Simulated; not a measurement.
Crystal: CrN.

```xyz
2
Lattice="0.0000 2.1999 2.1999 2.1999 0.0000 2.1999 2.1999 2.1999 0.0000" Properties=species:S:1:pos:R:3 pbc="T T T"
Cr    3.2998    3.2998    3.2998
N     0.0000    0.0000    0.0000
```

The cell comes from a database or a generator and needn't be the stable form of this composition.

Base run:

```yaml
Program: an electronic-structure code
Functional: PBE
Potentials_or_basis: built-in PAW
Cutoff: "420 eV (not typed: the program's choice for these potentials)"
k_mesh: 9 × 9 × 9
Occupations: fermi-dirac, width 0.05 eV
Spin: collinear spin, ferromagnetic start
Starting_moments: "[4.5, 0.0] μB"
Fixed_moment: 4.5 μB
```

Its results: pressure 55.1 GPa; site moments Cr +2.72; N +0.59 μB.

The run is repeated on the same cell with these changes: fixed moment from 4.5 μB to 1.5 μB; moments at the start from [4.5, 0.0] to [1.5, 0.0]. What comes out?

Pressure -5.3 GPa; site moments Cr +1.31; N -0.10 μB.

Caveats: the total moment is fixed, so each spin has its own Fermi level; a cell with one magnetic atom can't hold antiferromagnetic order, which such compounds often take; the thresholds are loose for stress; the pressure on the cell as given is tens of GPa (some runs).

Cost: of two timed runs behind this (PBE single point; inputs of 2 atoms), the shorter took 1.3 s of wall time and the longer 1.5 s, on 2 threads of Arm Neoverse V2. Launch command: `dft run input.yaml --threads 2 --pin off --max-ram 5632MiB --backend cpu --events-out ev --progress --plain --runs-dir out`. The hosts were shared, so the times are rough. The program was a development build.
